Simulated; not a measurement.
**GaN: moving N off its site**

GaN, F-43m, a = 4.498 Å. This isn't the usual stable structure of the compound. The program: r2SCAN, PAW, 500 eV, Γ-centred 10×10×10 mesh on 2 atoms, Gaussian smearing 0.05 eV; no spin polarisation.

```
Ga N
1.0
     0.00000    2.24894    2.24894
     2.24894    0.00000    2.24894
     2.24894    2.24894    0.00000
Ga N
1 1
Cartesian
  0.0000 0.0000 0.0000
  3.3734 3.3734 3.3734
```

Atom 2 (N) moves by x along the unit vector (0.577, -0.577, -0.577), with its periodic images; all else is held. y is the free energy of the cell over the start, F the force along the path summed over the moved atoms.

```
  x (Å) y (meV) F (eV/Å)
-0.1000     54.0      0.99
-0.0750     31.7      0.79
-0.0500     14.7      0.56
-0.0250      3.8      0.30
 0.0000      0.0      0.00
 0.0250        ?         ?
 0.0500     17.4     -0.73
 0.0750     40.8     -1.16
 0.0875     56.8     -1.39
 0.1000     75.7     -1.64
```

Question: Fit y = c2 x² + c3 x³ + c4 x⁴ to the energies of the other rows, give the force constant, and predict energy and force of the missing row.

Answer: Least squares on the rows shown. y = 6396 x² + 10850 x³ + 8943 x⁴. The force constant is 2 c2 = 12.8 eV/Å² (for all images moving together, not for a lone atom). With two atoms in a cubic cell this is the optical mode at Γ without the LO field: ω = 521.5 √(2 c2/μ) = 546 cm⁻¹ for μ = 11.66 u. The force −dy/dx at the missing row is -0.34 eV/Å (computed -0.34). At x = 0.0250 the fit asked for gives 4.2 meV. The run gave 4.2 meV, the same to the digits shown.

Cost: 10 runs of about 1.5 core-minutes in all, on Intel Xeon Platinum 8259CL (Skylake/Cascade Lake) (shared hosts).